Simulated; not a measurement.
Crystal: TaRu.

```
Ta Ru
1.0
     3.05300    0.00000    0.00000
     0.00000    3.05300    0.00000
     0.00000    0.00000    3.38900
Ta Ru
1 1
Cartesian
  1.5265 1.5265 1.6945
  0.0000 0.0000 0.0000
```

```yaml
Program: an electronic-structure code
Task: relaxation of cell and atoms
Functional: PBEsol
Dispersion: D3(BJ)-ATM
Potentials_or_basis: built-in PAW
Cutoff: "420 eV (not typed: the program's choice for these potentials)"
k_mesh: 9 × 9 × 8
Occupations: fermi-dirac, width 0.05 eV
Spin: no spin polarisation
```

At the start: volume 15.79 Å³/atom.

Problem. Where does the relaxation end?

Solution. It ends after 5 steps and the volume is 15.19 Å³/atom (-3.8 %); space group P4/mmm (No. 123, to 0.05 Å).

Step by step:
| step | energy change (eV) | largest force (eV/Å) | volume (Å³) |
| --- | --- | --- | --- |
| 1 | 0.0000 | 0.0000 | 31.59 |
| 2 | -0.0395 | 0.0000 | 30.55 |
| 3 | -0.0405 | 0.0000 | 30.37 |
| 4 | -0.0406 | 0.0000 | 30.39 |
| 5 | -0.0402 | 0.0000 | 30.39 |

Final structure:
```xyz
2
Lattice="3.0099 0.0000 0.0000 0.0000 3.0099 0.0000 0.0000 0.0000 3.3542" Properties=species:S:1:pos:R:3 pbc="T T T"
Ta    1.5050    1.5050    1.6771
Ru    0.0000    0.0000    0.0000
```

Caveat: the plane-wave basis is chosen anew once the cell has moved, so the energies of steps on either side of that aren't comparable; pairwise dispersion overbinds metals, which lowers pressure and volume; the PAW data sets come from PBE, with cores solved anew for the run's functional, which leaves a small shift of forces and pressure.

Run time: the run behind this (2 atoms in its input) needed 8.9 s (wall time) on 2 threads of AMD EPYC 7R13 (Zen 3), with a peak memory of 0.41 GiB. Launch command: `dft run input.yaml --threads 2 --pin off --max-ram 5632MiB --backend cpu --events-out ev --progress --plain --runs-dir out`. The host was shared, so the time is rough. The program was a development build.
